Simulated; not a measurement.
# Na2CaMgP2O8, one structure, two calculations

Cell: an entry of the Crystallography Open Database (COD), its atoms then relaxed with PBE in this cell.

```cif
data_Na2CaMgP2O8
_symmetry_space_group_name_H-M 'P2_1/c'
_symmetry_Int_Tables_number 14
_cell_length_a 9.1200
_cell_length_b 5.1980
_cell_length_c 13.3700
_cell_angle_alpha 90.000
_cell_angle_beta 90.780
_cell_angle_gamma 90.000
loop_
_atom_site_label
_atom_site_type_symbol
_atom_site_symmetry_multiplicity
_atom_site_Wyckoff_symbol
_atom_site_fract_x
_atom_site_fract_y
_atom_site_fract_z
Na1 Na 4 e 0.5772 0.2853 0.3873
Na5 Na 4 e 0.0876 0.7824 0.4136
Ca Ca 4 e 0.2230 0.3169 0.2484
Mg Mg 4 e 0.2559 0.2601 0.5036
P17 P 4 e 0.4122 0.7773 0.3739
P21 P 4 e 0.9221 0.2715 0.3645
O25 O 4 e 0.3923 0.6522 0.2707
O29 O 4 e 0.9348 0.2004 0.2535
O33 O 4 e 0.3326 0.0454 0.3795
O37 O 4 e 0.8254 0.5135 0.3789
O41 O 4 e 0.0783 0.3220 0.4089
O45 O 4 e 0.5779 0.8158 0.3982
O49 O 4 e 0.3441 0.5959 0.4527
O53 O 4 e 0.8548 0.0381 0.4208
```

One atom of each set is listed.

First run. The numbers come from a DFT calculation (PBE, plane waves and PAW, scalar-relativistic, 420 eV cutoff, Γ-centred 3×5×2 k-points, Fermi–Dirac smearing 0.02 eV).

```
site  V_zz (10²¹ V/m²)     η
 Na1             -1.68  0.34
 Na5             -0.87  0.80
  Ca             -1.85  0.40
  Mg             -0.61  0.19
 P17             -1.32  0.27
 P21             -1.43  0.71
 O25              8.18  0.07
 O29              8.08  0.27
 O33              8.84  0.13
 O37              8.81  0.14
 O41              8.69  0.15
 O45              8.92  0.10
 O49              8.82  0.04
 O53              8.79  0.16
```

Second run. The same atoms and settings, except that the functional is r2SCAN and the cutoff is 500 eV.

Q: What does the second run give?

A: 

```tsv
site	V_zz	η	change of V_zz
Na1	-1.77	0.36	-0.09
Na5	-0.93	0.78	-0.06
Ca	-1.89	0.41	-0.04
Mg	-0.62	0.22	-0.01
P17	-1.35	0.30	-0.03
P21	-1.47	0.69	-0.04
O25	8.30	0.08	+0.12
O29	8.29	0.25	+0.21
O33	8.97	0.12	+0.13
O37	8.95	0.14	+0.14
O41	8.86	0.14	+0.17
O45	9.04	0.11	+0.12
O49	8.93	0.05	+0.11
O53	8.95	0.14	+0.16
```

The largest change of V_zz is on O29, from 8.08 to 8.29. In per cent, |V_zz| changes by +5 to +7 on Na, +2 on Ca, +2 on Mg, +3 on P, +1 to +3 on O (all sites that start above 0.5).

For the second run: The largest force is 0.6 eV/Å, so the atoms aren't at the calculated equilibrium and relaxing them would move these values.

Of two timed runs behind this (inputs of 56 atoms), the shorter took 79 s of wall time and the longer 4.5 min, on 4 threads of AMD EPYC 7R43 (Zen 3). Launch command: `dft run input.yaml --threads 4 --pin off --max-ram 8192MiB --backend cpu --events-out ev --progress --plain --runs-dir out`. The hosts were shared with other jobs. The program was a development build.
